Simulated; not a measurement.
# Pyridine (C₅H₅N): one species, many methods

Aim: compute pyridine (C₅H₅N) with functionals from several rungs and with coupled cluster. The yardstick is the atomisation energy at the CCSD(T) limit.

Computed with an electronic-structure code, Gaussian basis. Level: functionals in def2-TZVPP, the program's frozen cores in correlated methods.

Plan: LDA (SPW92), PBE-D4, revPBE-D4, BLYP-D4, r2SCAN-D4, B97M-V, PBE0-D4, B3LYP-D4, r2SCANh-D4, r2SCAN0-D4, HSE06-D4, BHLYP-D4, CAM-B3LYP-D4, LC-ωPBE, ωB97X-V, ωB97M-V, B2PLYP, PBE-QIDH; CCSD(T)/def2-SVP; CCSD(T)/def2-TZVPP; MP2/def2-QZVPP; extrapolation to the limit; RPA on PBE.

### 1 The geometry

An earlier PBE0-D4 in a triple-zeta def2 set relaxation fixed the geometry.

SMILES `c1ccncc1`, 11 atoms, charge 0, spin multiplicity 1.

Atoms are counted from 1 here; the program's logs count them from 0.

Bond lengths: C1–C2 1.385 Å, C1–C6 1.385 Å, C1–H7 1.084 Å, C2–C3 1.387 Å, C2–H8 1.083 Å, C3–N4 1.328 Å, C3–H9 1.087 Å, N4–C5 1.328 Å, C5–C6 1.387 Å, C5–H10 1.087 Å, C6–H11 1.083 Å. Angles: C2–C1–C6 118.5°, C2–C1–H7 120.7°, C6–C1–H7 120.7°, C1–C2–C3 118.4°, C1–C2–H8 121.3°, C3–C2–H8 120.3°, C2–C3–N4 123.7°, C2–C3–H9 120.2°, N4–C3–H9 116.1°, C3–N4–C5 117.3°, N4–C5–C6 123.7°, N4–C5–H10 116.1°, C6–C5–H10 120.2°, C1–C6–C5 118.4°, C1–C6–H11 121.3°, C5–C6–H11 120.3°.

As a file:

```xyz
11

C    -0.66215   -0.77073   -0.61249
C    -0.41562   -0.97008    0.73576
C     0.37147   -0.04553    1.40684
N     0.90480    1.02480    0.82845
C     0.66063    1.20421   -0.46491
C    -0.11218    0.34129   -1.22830
H    -1.27218   -1.46978   -1.17348
H    -0.82335   -1.82461    1.26232
H     0.58360   -0.17330    2.46502
H     1.10628    2.08568   -0.91824
H    -0.27600    0.54085   -2.28048
```

### 2 LDA

This LDA is Slater exchange with PW92 correlation.

File in.yaml:

```yaml
crystal:
  periodic: [false, false, false]
  atoms:
    - {symbol: C, position_ang: [-0.662151, -0.770735, -0.612491]}
    - {symbol: C, position_ang: [-0.415620, -0.970081, 0.735757]}
    - {symbol: C, position_ang: [0.371468, -0.045531, 1.406837]}
    - {symbol: N, position_ang: [0.904800, 1.024802, 0.828452]}
    - {symbol: C, position_ang: [0.660635, 1.204214, -0.464909]}
    - {symbol: C, position_ang: [-0.112183, 0.341291, -1.228299]}
    - {symbol: H, position_ang: [-1.272178, -1.469780, -1.173482]}
    - {symbol: H, position_ang: [-0.823352, -1.824612, 1.262319]}
    - {symbol: H, position_ang: [0.583604, -0.173301, 2.465025]}
    - {symbol: H, position_ang: [1.106277, 2.085679, -0.918235]}
    - {symbol: H, position_ang: [-0.275999, 0.540854, -2.280476]}
basis:
  gaussian: {orbitals: def2-TZVPP}
hamiltonian: {xc: lda}
output: {orbitals: {seedname: orbitals}}
```

Run with:

```bash
> dft run in.yaml --threads 4 --pin off --events-out ev --progress --plain --max-ram 10444MiB
```

The runs that follow: PBE-D4 (GGA); revPBE-D4 (GGA); BLYP-D4 (GGA); r2SCAN-D4 (meta-GGA); B97M-V (meta-GGA); PBE0-D4 (hybrid); B3LYP-D4 (hybrid); r2SCANh-D4 (hybrid); r2SCAN0-D4 (hybrid); HSE06-D4 (hybrid); BHLYP-D4 (hybrid); CAM-B3LYP-D4 (range-separated); LC-ωPBE (range-separated); ωB97X-V (range-separated); ωB97M-V (range-separated); B2PLYP (double hybrid); PBE-QIDH (double hybrid); CCSD(T) in def2-SVP; CCSD(T) in def2-TZVPP; MP2 in def2-QZVPP; RPA on PBE orbitals.

Q: Predict the results of all the runs planned. Wanted: atomisation energy, CCSD(T)/CBS; farthest beyond LDA; mean size of error, GGA; mean size of error, meta-GGA; mean size of error, hybrid; mean size of error, range-separated; mean size of error, double hybrid; gap, smallest and largest; T1 diagnostic.

The runs gave:

| quantity | value |
| --- | --- |
| atomisation energy, CCSD(T)/CBS | 5164.1 kJ/mol |
| functionals within 25.8 kJ/mol (0.5 %) | r2SCANh-D4, B2PLYP |
| farthest beyond LDA | PBE-D4 (+240.4 kJ/mol) |
| mean size of error, GGA | 135.7 kJ/mol |
| mean size of error, meta-GGA | 49.6 kJ/mol |
| mean size of error, hybrid | 79.6 kJ/mol |
| mean size of error, range-separated | 38.6 kJ/mol |
| mean size of error, double hybrid | 21.7 kJ/mol |
| gap, smallest and largest | 3.93 eV (LDA (SPW92)), 11.53 eV (LC-ωPBE) |
| T1 diagnostic | 0.0116 |
| triples share of the correlation energy | 5.1 % |

LDA overbinds by 865.8 kJ/mol (17 %). PBE-D4 is off by +240.4 kJ/mol. Double hybrids carry the basis error of their MP2 part in triple zeta, and no dispersion term here, so their miss is partly the set-up's. By mean error the best rung here is double hybrid (21.7 kJ/mol) and the worst beyond LDA is GGA (135.7 kJ/mol). The reference freezes the cores and leaves out relativity and excitations past (T), so misses under about 25.8 kJ/mol can't be ranked. Hartree-Fock recovers 72 % of the binding; the rest is correlation. CCSD(T) in def2-SVP is off by -199.0 kJ/mol, which most functionals beat. The gap grows from 3.9 to 11.5 eV across the functionals, mostly with the share of exact exchange. Against the measured enthalpy of formation, CCSD(T)/CBS is off by +21.8 kJ/mol and PBE-D4 by -218.6 kJ/mol. Left out at every level are anharmonicity, which would lower the calculated values a little, and the spin-orbit lowering of the C atoms, which would raise them a little; core-valence correlation, missing in the reference, would lower it. The restricted reference is unstable towards a spin-broken one.

**Sources of the measured values.**

Pyridine, C₅H₅N: measured properties of the free molecule

Energy-resolved positron annihilation on the gas gives a positron-molecule binding energy of 186 ± 5 meV [1]. It is read from the downshift of the C–H stretch resonance, which appears as a single prominent, well-resolved peak near 0.19 eV, with a broad, fairly flat region of enhanced annihilation below it [1].

The other values are compiled ones from reference works and serve as general checks rather than fine tests.

For removal of an electron, the first ionization energy is listed as 9.26 eV [4] and 9.30 eV [5]. Both lie close to the adiabatic threshold, so they are best compared with the energy difference between the relaxed cation and the relaxed neutral molecule; a vertical ionization energy is higher by a few tenths of an eV. For electron attachment, the vertical affinity is −0.60 eV [5]: the anion is a short-lived resonance that lies above the neutral molecule and a free electron, not a bound state.

Among electric properties, the dipole moment is given as 2.19 D in two reference works [2, 3], and the positron study quotes the same figure [1]. The mean polarisability is 9.5 Å³ at 298 K in one compilation [2]; another gives 9.20 Å³ [6], an older electronic value that probably comes from solution data.

Nuclear quadrupole coupling probes the electric field gradient at nitrogen. The largest principal component of the ¹⁴N coupling, eQq/h, is −4.88 ± 0.04 MHz, with an asymmetry parameter of 0.405 ± 0.005 in magnitude [8]. These are older gas-phase values; later microwave work gives a coupling slightly larger in magnitude.

Structural data give a ring C–N bond length of 1.33 Å and a C–N–C angle of 117° [7]. Both are rounded, and the bond length is slightly short against microwave structures, so it should not be used to test differences of about 0.01 Å.

Sources

[1] "Positron annihilation and binding in aromatic and other ring molecules" (2023, arXiv:2312.02779)
[2] a printed reference work, on solvent effects in anion coordination chemistry
[3] a printed reference work, on electric dipole moments of organic molecules
[4] a printed reference work, on atmospheric pressure photoionization in mass spectrometry
[5] a printed reference work, on absolute electronegativity and hardness of atoms and ligands
[6] a printed reference work, on dielectric and polar properties of organic molecules
[7] a printed reference work, on structures of covalent nitrogen compounds and metal amides
[8] a printed reference work, on nuclear quadrupole coupling constants of molecules

CRC Handbook of Chemistry and Physics reports, for the gas of C5H5N at 298.15 K: enthalpy of formation 140.4 kJ/mol.

Timing: 23 of the runs behind this (inputs of 11 atoms) needed 1.9 s to 4.4 min of wall time each (median 7.5 s), on 4 threads of Arm Neoverse N1. For example: BLYP-D4/def2-TZVPP single point, 3.4 s; PBE-D4/def2-TZVPP single point, 4 s; B3LYP-D4/def2-TZVPP single point, 7 s; r2SCAN-D4/def2-TZVPP single point, 8 s; wB97M-V/def2-TZVPP single point, 18 s; CCSD(T)/def2-TZVPP single point, 4.4 min. The times give a sense of scale, and aren't a controlled comparison. The hosts were shared, so the times are rough. The program was a development build.
